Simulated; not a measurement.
**Energy against total moment in FeHO2**

We look at FeHO2: the coordinates of a database entry, unrelaxed (space group Pmn2_1), with 8 atoms per cell. Forces or pressure are large there, so the entry is far from the computed equilibrium and may be faulty or of a sample under other conditions, or the chosen U doesn't suit it. Source: COD entry 1009073, which need not be the ambient phase.

```xyz
8
Lattice="2.9940 0.0000 0.0000 0.0000 4.4320 0.0000 0.0000 0.0000 4.9370" Properties=species:S:1:pos:R:3 pbc="T T T"
Fe    0.0000    3.1467    0.0000
Fe    1.4970    1.2853    2.4685
O     0.0000    2.3268    3.2091
O     1.4970    2.1052    0.7406
O     0.0000    4.4010    1.7378
O     1.4970    0.0310    4.2063
H     0.0000    3.4570    2.3253
H     1.4970    0.9750    4.7938
```

Numbers behind element symbols give the atom's place in this list.

These are results of DFT, PBE+U, PAW, plane waves, scalar-relativistic in a development build ahead of 0.2.0, not measurements.

```json
{"Hubbard term (Dudarev form)": "U − J = 3.9 eV on Fe d, on Löwdin-orthonormalised all-electron atomic orbitals", "Plane-wave cutoff": "420 eV", "k-point mesh": "7×5×4 (Γ-centred)", "Occupations": "Fermi–Dirac smearing, 0.05 eV"}
```

Moments by site are taken inside atomic spheres; the rest lies between them.

A static U favours moments and orbital order; the result depends on U and need not be the measured state.

For a metal this mesh leaves errors of several meV/atom.

The total moment of the cell is held fixed (separate Fermi levels for the two spins), shared at the start among the Fe atoms with one sign; no search for lower states follows. F is the free energy per cell, and F(lowest) that of the lowest run, the runs with a free moment included. A row is the solution that its start led to, not a proven minimum at that M. The run at M = 0 starts without moments and gives the spin-unpolarised solution; a state with cancelling moments wasn't tried, and may lie lower. The program warns that the SCF threshold is loose for stress, so pressures can be off by 0.1 GPa or more.

The run at M = 6.00 μB took 19 s on 2 threads of Arm Neoverse V1, on a shared host, peak memory 0.44 GiB.

| fixed M (μB/cell) | F − F(lowest) (meV/cell) | moments of Fe1 Fe2 O3 O4 (μB) | absolute moment (μB) | pressure (GPa) |
| --- | --- | --- | --- | --- |
| 0.00 | 3396 | 0.00 0.00 0.00 0.00 | 0.00 | -20.2 |
| 2.00 | 1525 | 1.00 1.00 -0.05 -0.05 | 2.91 | -15.7 |
| 4.00 | 1996 | 1.95 1.95 -0.08 -0.08 | 4.98 | -8.4 |
| 6.00 | 767 | 2.82 2.82 -0.07 -0.07 | 6.94 | 0.0 |
| 8.00 | 847 | 3.43 3.43 0.08 0.08 | 8.07 | 4.3 |
| 10.00 | 0 | 3.89 3.89 0.27 0.27 | 10.00 | 8.5 |

The lowest fixed-moment run is the one at M = 10.00 μB (0 meV). With the constraint released: “parallel moments, free total moment [Fe1 4.00, Fe2 4.00 μB]” ends at 10.00 μB, 0 meV; “parallel moments scaled by 0.1, free total moment [Fe1 0.40, Fe2 0.40 μB]” ends at 2.00 μB, 1525 meV. No free run was started from opposed moments. The M = 0 row needn't join the curve of the others. The rows don't fall on one smooth curve: runs end on different branches of solutions, so neighbouring rows can't be interpolated.
